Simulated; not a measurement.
**PbTe (rocksalt): from the first guess to the electronic structure**

What volume does PbTe (rocksalt) take, and is it a metal or an insulator at this level? The pressure is brought towards zero step by step, and the electronic structure follows.

Method: DFT PBEsol, scalar-relativistic, plane waves, PAW.

**The experiment to reproduce.**

From “Correlated local dipoles in PbTe”, 2017, arxiv:1709.02863, for a bulk crystal of PbTe at 250 K: lattice constant a 6.4546 ± 0.0001 Å.

From a printed reference work, monograph, for a bulk crystal of PbTe at 4.2 K: band gap 0.19 eV (direct).

The results are compared with them further down.

**1. The structure to begin with**

Symmetry: Fm-3m, No. 225, cubic system. The conventional cell has a = 6.475 Å, b = 6.475 Å, c = 6.475 Å, α = 90.00°, β = 90.00°, γ = 90.00°. Around Pb (site symmetry m-3m) lie 6 Te at 3.24 Å. Te (site symmetry m-3m) has 6 Pb at 3.24 Å as nearest neighbours.

As a file:

```
CELL_PARAMETERS angstrom
0.00000 3.23772 3.23772
3.23772 0.00000 3.23772
3.23772 3.23772 0.00000
ATOMIC_POSITIONS crystal
Pb 0.50000 0.50000 0.50000
Te 0.00000 0.00000 0.00000
```

**2. At the starting volume**

File input.yaml:

```yaml
crystal:
  lattice:
    - [0.0, 3.2377225259, 3.2377225259]
    - [3.2377225259, 0.0, 3.2377225259]
    - [3.2377225259, 3.2377225259, 0.0]
  atoms:
    - { symbol: Pb, position: [0.5, 0.5, 0.5] }
    - { symbol: Te, position: [0.0, 0.0, 0.0] }
basis:
  ecutwfc: 420
  ecutrho_ratio: 4
kpoints:
  mp_grid: { grid: [8, 8, 8] }
hamiltonian:
  xc: pbesol
scf:
  occupations: { method: gaussian, width: 0.05 }
output:
  forces: true
  stress: true
  eigenvalues: true
```

What it wrote (excerpt; [...] marks lines left out):

```text
Warning: RAYON_NUM_THREADS=4 ignored (pool sized by the plan → 4); use --threads N
[...]
Pseudopotentials: kind: paw
Pseudopotential: Pb, paw, valence charge 14, recommended cutoff 420 eV (normal), Pb.paw
Pseudopotential: Te, paw, valence charge 16, recommended cutoff 420 eV (normal), Te.paw
Functional definition: PBEsol
[...]
Crystal: 2 atoms, lattice volume = 67.881 Å³
Basis set: ecut = 420 eV, 1363 PW (Γ), exchange–correlation on 64×64×64 points (8 copies of the dense FFT grid, shifted against one another)
Bands: 19, of which v1, the nominal top of the filled ones, is band 15 counted from 1 (14 counted from 0)
Symmetry: 48 space group operations
Space group: Fm-3m (ITA 225), of the structure as read, at distance tolerance 4.1e-5 Å
k-points: 29 of 512
[...]
SCF iter   1: F=—  HF=-18657.191309 eV  |F-HF|=—  |Δ(HF+E_count)|=         —  Δρ=2.12e-3  dr2=5.13e-3  ethr=1.77e-3  ⟨swp⟩=6.5  Hψ=2831  notcnv=0
[...]
SCF iter   6: F=-18657.187630 eV  HF=-18657.187630 eV  |F-HF|=1.79e-9  |Δ(HF+E_count)|=   1.90e-7  Δρ=3.48e-6  dr2=6.37e-9  ethr=3.33e-10  ⟨swp⟩=6.2  Hψ=2737  notcnv=0
[...]
SCF converged after 6 iterations
Free energy (F): -18657.187630 eV
[...]
E sigma→0 (E₀):  -18657.187630 eV
Fermi energy:    8.773235 eV
[...]
--- Forces (eV/Å), atoms counted from 1 ---
  atom   1  Pb     0.00000000    -0.00000000     0.00000000
  atom   2  Te    -0.00000000    -0.00000000    -0.00000000
[...]
--- Stress (GPa, compression-positive) ---
       -0.653613      -0.000000      -0.000000
       -0.000000      -0.653613       0.000000
        0.000000       0.000000      -0.653613
  P = ⅓ Tr σ = -0.6536 GPa (-6.536 kbar)
--- Band table (eV; the first three rows and the last of 29) ---
  k-point 0: bands = ["-27.6481", "-27.6481", "-27.6424", "-27.6424", "-27.6424", "-8.1990", "-8.1990", "-8.1889", "-8.1889", "-8.1889", "-3.5509", "2.8064", "7.1223", "7.1223", "7.1223", "12.4852", "12.4852", "12.4852", "14.2286"]
[...]
```

It took 2.4 s on 4 threads of an Arm CPU, shared host; peak memory 0.38 GiB.

Read off: volume 33.941 Å³/atom, pressure -0.65 GPa, mesh gap 0.68 eV.

**3. Stepping to 33.793 Å³/atom**

input.yaml, as its differences from that of step 2:

```diff
@@ -2,5 +2,5 @@
   lattice:
-    - [0.0, 3.2377225259, 3.2377225259]
-    - [3.2377225259, 0.0, 3.2377225259]
-    - [3.2377225259, 3.2377225259, 0.0]
+    - [0.0, 3.2330129704, 3.2330129704]
+    - [3.2330129704, 0.0, 3.2330129704]
+    - [3.2330129704, 3.2330129704, 0.0]
   atoms:
```

What it wrote (excerpt; [...] marks lines left out):

```text
Warning: RAYON_NUM_THREADS=4 ignored (pool sized by the plan → 4); use --threads N
[...]
Pseudopotentials: kind: paw
Pseudopotential: Pb, paw, valence charge 14, recommended cutoff 420 eV (normal), Pb.paw
Pseudopotential: Te, paw, valence charge 16, recommended cutoff 420 eV (normal), Te.paw
Functional definition: PBEsol
[...]
Crystal: 2 atoms, lattice volume = 67.585 Å³
Basis set: ecut = 420 eV, 1363 PW (Γ), exchange–correlation on 64×64×64 points (8 copies of the dense FFT grid, shifted against one another)
Bands: 19, of which v1, the nominal top of the filled ones, is band 15 counted from 1 (14 counted from 0)
Symmetry: 48 space group operations
Space group: Fm-3m (ITA 225), of the structure as read, at distance tolerance 4.1e-5 Å
k-points: 29 of 512
[...]
SCF iter   1: F=—  HF=-18657.192337 eV  |F-HF|=—  |Δ(HF+E_count)|=         —  Δρ=2.11e-3  dr2=5.05e-3  ethr=1.77e-3  ⟨swp⟩=6.4  Hψ=2840  notcnv=0
[...]
SCF iter   6: F=-18657.188670 eV  HF=-18657.188670 eV  |F-HF|=1.37e-9  |Δ(HF+E_count)|=   1.78e-7  Δρ=3.50e-6  dr2=6.46e-9  ethr=3.33e-10  ⟨swp⟩=6.2  Hψ=2748  notcnv=0
[...]
SCF converged after 6 iterations
Free energy (F): -18657.188670 eV
[...]
E sigma→0 (E₀):  -18657.188670 eV
Fermi energy:    8.838977 eV
[...]
--- Forces (eV/Å), atoms counted from 1 ---
  atom   1  Pb     0.00000000    -0.00000000    -0.00000000
  atom   2  Te    -0.00000000     0.00000000     0.00000000
[...]
--- Stress (GPa, compression-positive) ---
       -0.468694       0.000000       0.000000
       -0.000000      -0.468694       0.000000
        0.000000       0.000000      -0.468694
  P = ⅓ Tr σ = -0.4687 GPa (-4.687 kbar)
--- Band table (eV; the first three rows and the last of 29) ---
  k-point 0: bands = ["-27.5949", "-27.5949", "-27.5891", "-27.5891", "-27.5891", "-8.1368", "-8.1368", "-8.1264", "-8.1264", "-8.1264", "-3.5177", "2.8866", "7.1750", "7.1750", "7.1750", "12.5594", "12.5594", "12.5594", "14.2883"]
[...]
```

It took 1.2 s on 4 threads of an Arm CPU, shared host; peak memory 0.38 GiB.

Result: volume 33.793 Å³/atom, pressure -0.47 GPa, gap on the mesh 0.67 eV.

**4. Volume 33.433 Å³/atom**

input.yaml, as its differences from that of step 3:

```diff
@@ -2,5 +2,5 @@
   lattice:
-    - [0.0, 3.2330129704, 3.2330129704]
-    - [3.2330129704, 0.0, 3.2330129704]
-    - [3.2330129704, 3.2330129704, 0.0]
+    - [0.0, 3.2215039163, 3.2215039163]
+    - [3.2215039163, 0.0, 3.2215039163]
+    - [3.2215039163, 3.2215039163, 0.0]
   atoms:
```

What it wrote (excerpt; [...] marks lines left out):

```text
Warning: RAYON_NUM_THREADS=4 ignored (pool sized by the plan → 4); use --threads N
[...]
Pseudopotentials: kind: paw
Pseudopotential: Pb, paw, valence charge 14, recommended cutoff 420 eV (normal), Pb.paw
Pseudopotential: Te, paw, valence charge 16, recommended cutoff 420 eV (normal), Te.paw
Functional definition: PBEsol
[...]
Crystal: 2 atoms, lattice volume = 66.866 Å³
Basis set: ecut = 420 eV, 1291 PW (Γ), exchange–correlation on 64×64×64 points (8 copies of the dense FFT grid, shifted against one another)
Bands: 19, of which v1, the nominal top of the filled ones, is band 15 counted from 1 (14 counted from 0)
Symmetry: 48 space group operations
Space group: Fm-3m (ITA 225), of the structure as read, at distance tolerance 4.1e-5 Å
k-points: 29 of 512
[...]
SCF iter   1: F=—  HF=-18657.193388 eV  |F-HF|=—  |Δ(HF+E_count)|=         —  Δρ=2.12e-3  dr2=4.89e-3  ethr=1.77e-3  ⟨swp⟩=6.4  Hψ=2850  notcnv=0
[...]
SCF iter   6: F=-18657.189734 eV  HF=-18657.189734 eV  |F-HF|=6.88e-10  |Δ(HF+E_count)|=   9.14e-8  Δρ=1.93e-6  dr2=1.69e-9  ethr=3.33e-10  ⟨swp⟩=6.1  Hψ=2630  notcnv=0
[...]
SCF converged after 6 iterations
Free energy (F): -18657.189734 eV
[...]
E sigma→0 (E₀):  -18657.189734 eV
Fermi energy:    9.001371 eV
[...]
--- Forces (eV/Å), atoms counted from 1 ---
  atom   1  Pb     0.00000000    -0.00000000    -0.00000000
  atom   2  Te    -0.00000000    -0.00000000    -0.00000000
[...]
--- Stress (GPa, compression-positive) ---
        0.000363       0.000000      -0.000000
       -0.000000       0.000363      -0.000000
       -0.000000      -0.000000       0.000363
  P = ⅓ Tr σ = 0.0004 GPa (0.004 kbar)
--- Band table (eV; the first three rows and the last of 29) ---
  k-point 0: bands = ["-27.4637", "-27.4637", "-27.4576", "-27.4576", "-27.4576", "-7.9836", "-7.9836", "-7.9724", "-7.9724", "-7.9724", "-3.4360", "3.0849", "7.3051", "7.3051", "7.3051", "12.7423", "12.7423", "12.7423", "14.4355"]
[...]
```

It took 1.2 s on 4 threads of an Arm CPU, shared host; peak memory 0.38 GiB.

Read off: volume 33.433 Å³/atom, pressure 0.00 GPa, mesh gap 0.65 eV.

**5. Pressure against volume so far**

```
step   level   mesh  relaxed  volume (Å³/atom)  pressure (GPa)
   2  PBEsol  8×8×8  nothing            33.941           -0.65
   3  PBEsol  8×8×8  nothing            33.793           -0.47
   4  PBEsol  8×8×8  nothing            33.433            0.00
```

The cell before and after:

| cell as typed | before | after | change |
| --- | --- | --- | --- |
| a (Å) | 4.579 | 4.556 | -0.5 % |
| b (Å) | 4.579 | 4.556 | -0.5 % |
| c (Å) | 4.579 | 4.556 | -0.5 % |
| volume (Å³/atom) | 33.941 | 33.433 | -1.5 % |
| shortest distance (Å) | 3.238 | 3.222 | -0.5 % |
| space group | Fm-3m | Fm-3m | same |

**6. Bands and density of states at the final cell**

input.yaml, as its differences from that of step 4:

```diff
@@ -13,2 +13,7 @@
   mp_grid: { grid: [8, 8, 8] }
+  band_path:
+    path:
+      - [[0.0, 0.0, 0.0], [0.5, 0.0, 0.5], [0.625, 0.25, 0.625]]
+      - [[0.375, 0.375, 0.75], [0.0, 0.0, 0.0], [0.5, 0.5, 0.5], [0.5, 0.25, 0.75], [0.5, 0.0, 0.5]]
+    npoints: 14
 hamiltonian:
@@ -21 +26,4 @@
   eigenvalues: true
+  populations: true
+  dos: { projected: true, de: 0.02, nscf_kmesh: { grid: [12, 12, 12] } }
+  bader: false
```

What it wrote:

```text
Warning: RAYON_NUM_THREADS=4 ignored (pool sized by the plan → 4); use --threads N
Engine: dft, aarch64-unknown-linux-gnu
Pseudopotentials: kind: paw
Pseudopotential: Pb, paw, valence charge 14, recommended cutoff 420 eV (normal), Pb.paw
Pseudopotential: Te, paw, valence charge 16, recommended cutoff 420 eV (normal), Te.paw
Functional definition: PBEsol
  exchange = pbesol_x
  correlation = pbesol_c
Crystal: 2 atoms, lattice volume = 66.866 Å³
Basis set: ecut = 420 eV, 1291 PW (Γ), exchange–correlation on 64×64×64 points (8 copies of the dense FFT grid, shifted against one another)
Bands: 19, of which v1, the nominal top of the filled ones, is band 15 counted from 1 (14 counted from 0)
Symmetry: 48 space group operations
Space group: Fm-3m (ITA 225), of the structure as read, at distance tolerance 4.1e-5 Å
k-points: 29 of 512
Non-local potential: Pb, projectors of the file, l = 0: 2, l = 1: 2, l = 2: 2, l = 3: 2
Non-local potential: Te, projectors of the file, l = 0: 2, l = 1: 2, l = 2: 2, l = 3: 2
PAW form: soft (Blöchl's): semilocal exchange-correlation on the pseudo side does not see the compensation charge
PAW frozen core: Pb, regenerated for the run's functional, and the local potential with it (the file was generated under x = pbe(κ = 0.804, μ = 0.2195149727645171), c = pbe(β = 0.06672455060314922))
PAW frozen core: Te, regenerated for the run's functional, and the local potential with it (the file was generated under x = pbe(κ = 0.804, μ = 0.2195149727645171), c = pbe(β = 0.06672455060314922))
PAW one-centre angular grid: Pb, 590 points (default); XC on 64 Gauss nodes
PAW one-centre angular grid: Te, 590 points (default); XC on 64 Gauss nodes
Initial density: superposition of atomic densities (neutral atoms: chi_scale 0, normalization atom), corrected by the library's trained network
Initial wavefunctions: pseudopotential atomic-orbital guess
Functional: x = pbesol(κ = 0.804, μ = 0.12345679012345678), c = pbesol(β = 0.046)
SCF iter   1: F=—  HF=-18657.193388 eV  |F-HF|=—  |Δ(HF+E_count)|=         —  Δρ=2.12e-3  dr2=4.89e-3  ethr=1.77e-3  ⟨swp⟩=6.4  Hψ=2850  notcnv=0
preconditioner: auto → none  [insulator: Δε(μ)=0.629 eV  Ē_g=14.671 eV  σ=0.050 eV  W_gap=1.00  n_scr=14 (ndim 8)  ℏωp=20.3 eV  f_vac=0.013  D(μ)=0.00/eV (n_scr^D=0)  ε∞_Penn≈2.9]
SCF iter   2: F=—  HF=-18657.189809 eV  |F-HF|=—  |Δ(HF+E_count)|=   3.58e-3  Δρ=8.60e-4  dr2=5.22e-4  ethr=1.63e-5  ⟨swp⟩=2.5  Hψ=1257  notcnv=0
SCF iter   3: F=—  HF=-18657.189716 eV  |F-HF|=—  |Δ(HF+E_count)|=   9.33e-5  Δρ=3.04e-4  dr2=5.31e-5  ethr=1.74e-6  ⟨swp⟩=2.0  Hψ=836  notcnv=0
SCF iter   4: F=—  HF=-18657.189730 eV  |F-HF|=—  |Δ(HF+E_count)|=   1.35e-5  Δρ=1.38e-4  dr2=9.95e-6  ethr=1.77e-7  ⟨swp⟩=1.3  Hψ=564  notcnv=0
SCF iter   5: F=—  HF=-18657.189734 eV  |F-HF|=—  |Δ(HF+E_count)|=   4.26e-6  Δρ=2.32e-5  dr2=2.77e-7  ethr=3.32e-8  ⟨swp⟩=2.0  Hψ=647  notcnv=0
SCF iter   6: F=-18657.189734 eV  HF=-18657.189734 eV  |F-HF|=6.88e-10  |Δ(HF+E_count)|=   9.14e-8  Δρ=1.93e-6  dr2=1.69e-9  ethr=3.33e-10  ⟨swp⟩=6.1  Hψ=2630  notcnv=0
SCF 1 converged in 6 iterations: F = -18657.189734 eV  dr2 = 1.69e-9
NSCF: frozen V_eff on 86 k-points
NSCF: frozen V_eff on 72 k-points
SCF converged after 6 iterations
Free energy (F): -18657.189734 eV
Harris-Foulkes:  -18657.189734 eV  (|F-HF|=6.88e-10)
Internal energy: -18657.189734 eV  (E = F + TS)
E sigma→0 (E₀):  -18657.189734 eV
Fermi energy:    9.001371 eV
--- Per-component energies (eV) ---
  E_band       = -316.800511
  E_kinetic    = 468.856414
  E_local      = -2375.876682  (includes V_loc(G=0)·N_el)
  E_nonlocal   = 44.297367
  E_hartree    = 1248.349821
  E_xc         = -342.869547
  E_vxc        = -237.421423  (∫ρ·V_xc dr)
  E_paw        = -14839.055112  (= ΣΔE_a)
  E_vpaw       = -713.356677  (= ΣTr[D̂ρ^β])
  E_aug_tail   = -0.000163  (compensation charges beyond the density's cutoff)
  E_ewald      = -2861.328764
  E_core_change = 0.436932  (= ΣΔE_core)
  E_smearing   = -0.000000  (= −TS)
  E_closure    = 0.000000  (closes the sum)
  Σ components = -18657.189734   (vs F -18657.189734, Δ=0.00e0)
--- Forces (eV/Å), atoms counted from 1 ---
  atom   1  Pb     0.00000000    -0.00000000    -0.00000000
  atom   2  Te    -0.00000000     0.00000000    -0.00000000
  max |Σ_I F_I| component: 1.49e-28 eV/Å
--- Stress (GPa, compression-positive) ---
        0.000363      -0.000000       0.000000
        0.000000       0.000363       0.000000
        0.000000      -0.000000       0.000363
  P = ⅓ Tr σ = 0.0004 GPa (0.004 kbar)
--- Band table (eV; the first three rows and the last of 29) ---
  k-point 0: bands = ["-27.4637", "-27.4637", "-27.4576", "-27.4576", "-27.4576", "-7.9836", "-7.9836", "-7.9724", "-7.9724", "-7.9724", "-3.4360", "3.0849", "7.3051", "7.3051", "7.3051", "12.7423", "12.7423", "12.7423", "14.4355"]
  k-point 1: bands = ["-27.4636", "-27.4636", "-27.4576", "-27.4575", "-27.4575", "-7.9857", "-7.9857", "-7.9720", "-7.9702", "-7.9702", "-3.3004", "2.6373", "7.3452", "7.3452", "7.5546", "11.9428", "12.1389", "12.1389", "14.2372"]
  k-point 2: bands = ["-27.4636", "-27.4636", "-27.4575", "-27.4574", "-27.4574", "-7.9916", "-7.9916", "-7.9712", "-7.9639", "-7.9639", "-2.9100", "1.6384", "7.4703", "7.4703", "8.0081", "10.7444", "11.0988", "11.0988", "14.5409"]
  k-point 28: bands = ["-27.4638", "-27.4633", "-27.4573", "-27.4573", "-27.4567", "-8.0317", "-7.9862", "-7.9647", "-7.9647", "-7.9451", "-1.5603", "0.6588", "4.8106", "4.8106", "8.3180", "10.3061", "13.8549", "13.8549", "15.5161"]
--- Löwdin populations: 2 sites ---
  site symbol       q [e]
     0     Pb     13.7966
     1     Te     16.1466
  spilling = 0.001896 (of n_electrons = 30.000000)
```

Wall time 3.5 s (4 threads of an Arm CPU, shared host); peak memory 0.39 GiB.

In short: volume 33.433 Å³/atom, pressure 0.00 GPa, mesh gap 0.65 eV.

Levels next to the Fermi level at the named points, in eV from the valence-band top:

```
point             filled           empty
    Γ  -1.37 -1.37 -1.37  4.06 4.06 4.06
    X  -4.59 -2.86 -2.86            3.18
    U  -4.20 -2.35 -2.13       3.55 3.78
    K  -4.20 -2.35 -2.13       3.55 3.78
    L   -0.91 -0.91 0.00  0.65 1.22 1.22
    W  -3.87 -3.87 -0.36            1.63
```

Empty levels over 4.3 eV, where the set of bands solved is no longer complete, are left out.

Highest filled and lowest empty level along the path:

```
distance (1/Å)  highest filled (eV)  lowest empty (eV)
          0.00                -1.37               4.06
          0.21                -0.71               2.51
          0.42                -0.82               1.99
          0.63                -2.50               3.57
          0.84                -2.80               3.24
          1.00                -2.85               3.18
          1.07                -2.79               3.29
          1.15                -2.65               3.50
          1.22                -2.45               3.71
          1.30                -2.22               3.64
          1.39                -1.85               3.15
          1.62                -0.88               1.88
          1.84                -0.14               1.27
          2.06                -0.72               2.44
          2.28                -1.32               3.90
          2.48                -1.28               3.75
          2.66                -0.93               2.74
          2.84                -0.55               1.76
          3.02                -0.21               1.01
          3.20                 0.00               0.65
          3.35                -0.43               1.00
          3.49                -0.49               1.21
          3.64                -0.43               1.42
          3.79                -0.37               1.59
          3.92                -0.43               1.70
          4.03                -1.10               2.54
          4.13                -1.89               3.66
          4.24                -2.51               3.40
          4.34                -2.84               3.19
```

Counts of states by energy window, in eV from the valence-band top:

```
from  to  total  Te 5p  Pb 6p
  -7  -6   0.20   0.02   0.00
  -6  -5   0.02   0.00   0.00
  -5  -4   0.18   0.10   0.08
  -4  -3   0.93   0.53   0.36
  -3  -2   1.75   1.11   0.57
  -2  -1   1.86   1.33   0.41
  -1   0   1.28   0.95   0.15
   0   1   0.01   0.00   0.01
   1   2   1.25   0.13   0.96
   2   3   1.28   0.27   0.88
   3   4   1.58   0.38   0.85
```

Below -7 eV the file holds 1.8 more states, down to its end at -10 eV.

**7. Summary of results**

```
         quantity                                                                      value
      space group                                                            Fm-3m (No. 225)
conventional cell  a = 6.443 Å, b = 6.443 Å, c = 6.443 Å, α = 90.00°, β = 90.00°, γ = 90.00°
           volume                                                             33.433 Å³/atom
         pressure                                                                   0.00 GPa
              gap                                                0.65 eV on the path, direct
```

In words: Over the 3 runs shown the cell moved from 33.94 to 33.43 Å³/atom, a change of -1.5 %, where the pressure is zero within 0.01 GPa. The valence top lies at L and the conduction bottom at L, 0.65 eV higher: a direct gap; the top 0.5 eV of the valence band is led by Te 5p (75 % of the projected weight), the lowest 1 eV of the conduction band by Pb 6p (79 % of the projected weight). It is the Kohn-Sham gap of a semilocal functional; such gaps usually fall short of measured ones. A measured lattice constant a of PbTe is 6.4546 Å (250 K; “Correlated local dipoles in PbTe”, 2017, arxiv:1709.02863); the calculated 6.443 Å misses it by -0.2 %. 4 values of this kind are on record (6.442 to 6.4626 Å); this one was drawn at random among those near their median, those with a stated uncertainty first. The calculation is for 0 K without zero-point motion. A measured gap of PbTe is 0.19 eV (direct; 4.2 K; a printed reference work, monograph); the calculated 0.65 eV misses it by +240.0 %. Spin–orbit coupling is missing here, so the miss isn't the functional's alone. Spin–orbit coupling is left out, though the cell holds Pb; in elements this heavy it can shift levels and gaps by tenths of an eV.
